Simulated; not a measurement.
## SnP under pressure: fit and missing row

SnP, Fm-3m, a = 5.591 Å. The structure is a Materials Project entry; whether it is the stable form wasn't checked. The program: PBE, PAW, 420 eV, Γ-centred 14×14×14 mesh on 2 atoms, Gaussian smearing 0.10 eV; no spin polarisation. Cell and atoms are relaxed at each pressure, and no other structure is tried, so the rows at high pressure may lie past a change of phase.

| V (Å³/atom) | P (GPa) |
| --- | --- |
| ? | 90.03 |
| 15.865 | 50.01 |
| 17.738 | 24.99 |
| 19.333 | 12.00 |
| 20.810 | 4.00 |
| 21.554 | 1.00 |
| 21.850 | -0.03 |
| 22.151 | -1.00 |

Q: Take V0 = 21.850 Å³/atom, count pressures from its P0 = -0.03 GPa, fit the third-order Birch–Murnaghan form to the other rows, and predict the missing volume.

A: With the Eulerian strain f = ½[(V0/V)^(2/3) − 1] and y = (P − P0)/[3f(1 + 2f)^(5/2)], the form is the line y = B0 + 1.5 B0 (B0′ − 4) f. Rows (f, y): 0.11893, 82.3; 0.07456, 79.0; 0.04251, 76.9; 0.01652, 75.0; 0.00457, 73.4; -0.00454, 72.9. Means f = 0.04209, y = 76.583; Σ(Δf)² = 0.01119, ΣΔfΔy = 0.8495; the slope is their ratio. y = 73.39 + 75.89 f GPa, so B0 = 73.4 GPa and B0′ = 4 + 2 × (75.89)/(3 × 73.39) = 4.69. P = 90.03 GPa is met at f = 0.16852 (y = 86.18), so V = V0 (1 + 2f)^(−3/2) = 14.133 Å³/atom. The run gave 14.097 Å³/atom, so the fit is 0.036 Å³/atom too high, 0.45 % of the span of the series, against an rms of 0.004 Å³/atom on the fitted rows. The row lies outside the fitted range. The points of y bend away from a line: a fourth-order term fitted to them gives P = 90.02 GPa at this row's volume (the line 91.12, the run 90.03).

Time and hardware: 8 of the runs behind this (inputs of 2 atoms) needed 15 to 20 s of wall time each (median 17 s), on one thread (processor not recorded). Of these: PBE cell relaxation, 19 s. The program was a development build.
